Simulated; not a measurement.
# Cu (Copper): Cu vacancy

A defect calculation: Cu vacancy in Cu (Copper), supercell of 27 sites.

Program: an electronic-structure code. Level of theory: DFT PBE, scalar-relativistic, plane waves, PAW. These are calculated values, not measurements.

1 further run of the same task is left out (set aside as unsound or not needed).

## 1. Starting point

The structure is cubic, space group Fm-3m (No. 225). Conventional cell: a = 3.630 Å, b = 3.630 Å, c = 3.630 Å, α = 90.00°, β = 90.00°, γ = 90.00°. Cu (site symmetry m-3m) is surrounded by 12 Cu at 2.57 Å.

As a file:

```
CELL_PARAMETERS angstrom
0.00000 1.81487 1.81487
1.81487 0.00000 1.81487
1.81487 1.81487 0.00000
ATOMIC_POSITIONS crystal
Cu 0.00000 0.00000 0.00000
```

It is the result of an earlier relaxation at this level (volume 11.96 Å³/atom; gap on the mesh: none (metal)).

## 2. Reference: the perfect crystal in the supercell

input.yaml reads:

```yaml
crystal:
  lattice:
    - [5.4446223837, -5.4446223837, 0.0]
    - [5.4446223837, 0.0, 5.4446223837]
    - [0.0, -5.4446223837, 5.4446223837]
  atoms:
    - { symbol: Cu, position: [0.6666666667, 0.0, 0.0] }
    - { symbol: Cu, position: [0.6666666667, 0.0, 0.3333333333] }
    - { symbol: Cu, position: [0.6666666667, 0.3333333333, 0.0] }
    - { symbol: Cu, position: [0.6666666667, 0.0, 0.6666666667] }
    - { symbol: Cu, position: [0.6666666667, 0.3333333333, 0.3333333333] }
    - { symbol: Cu, position: [0.6666666667, 0.6666666667, 0.0] }
    - { symbol: Cu, position: [0.6666666667, 0.3333333333, 0.6666666667] }
    - { symbol: Cu, position: [0.6666666667, 0.6666666667, 0.3333333333] }
    - { symbol: Cu, position: [0.6666666667, 0.6666666667, 0.6666666667] }
    - { symbol: Cu, position: [0.3333333333, 0.0, 0.0] }
    - { symbol: Cu, position: [0.3333333333, 0.0, 0.3333333333] }
    - { symbol: Cu, position: [0.3333333333, 0.3333333333, 0.0] }
    - { symbol: Cu, position: [0.3333333333, 0.0, 0.6666666667] }
    - { symbol: Cu, position: [0.3333333333, 0.3333333333, 0.3333333333] }
    - { symbol: Cu, position: [0.3333333333, 0.6666666667, 0.0] }
    - { symbol: Cu, position: [0.3333333333, 0.3333333333, 0.6666666667] }
    - { symbol: Cu, position: [0.3333333333, 0.6666666667, 0.3333333333] }
    - { symbol: Cu, position: [0.3333333333, 0.6666666667, 0.6666666667] }
    - { symbol: Cu, position: [0.0, 0.0, 0.0] }
    - { symbol: Cu, position: [0.0, 0.0, 0.3333333333] }
    - { symbol: Cu, position: [0.0, 0.3333333333, 0.0] }
    - { symbol: Cu, position: [0.0, 0.0, 0.6666666667] }
    - { symbol: Cu, position: [0.0, 0.3333333333, 0.3333333333] }
    - { symbol: Cu, position: [0.0, 0.6666666667, 0.0] }
    - { symbol: Cu, position: [0.0, 0.3333333333, 0.6666666667] }
    - { symbol: Cu, position: [0.0, 0.6666666667, 0.3333333333] }
    - { symbol: Cu, position: [0.0, 0.6666666667, 0.6666666667] }
basis:
  ecutwfc: 420
  xc_grid: 2
kpoints:
  mp_grid: { grid: [4, 4, 4], shift: [0.0, 0.0, 0.0] }
hamiltonian:
  xc: pbe
scf:
  occupations: { method: gaussian, width: 0.1 }
output:
  forces: true
  stress: true
  eigenvalues: true
```

Command:

```
> dft run input.yaml --threads 8 --pin off --max-ram 22528MiB --backend cpu --events-out ev --progress --plain --runs-dir out
```

Further runs follow: relaxing the defect.

Q: Predict the outcome of this session. Wanted: formation energy, neutral; nearest atoms after relaxation, one image of each, neutral.

**Answer**, as computed:

```
                                                  quantity            value
                                 formation energy, neutral          1.19 eV
nearest atoms after relaxation, one image of each, neutral  12 Cu at 2.54 Å
```

**Reading.** Forming the neutral defect takes 1.19 eV with the elements as reservoirs. Spin polarisation was off in the neutral run, so a moment could not show there. With 27 host sites the defect feels its images, so energies are good to tenths of an eV at best. A distortion of lower symmetry was not tried.

Wall time of the runs, where recorded: PBE single point (27 atoms), 6.7 s; PBE relaxation (26 atoms), 34 s. They ran on 8 threads of Arm Neoverse V2. Each time covers all that its run computed. The machines were shared, and the program was a development build.
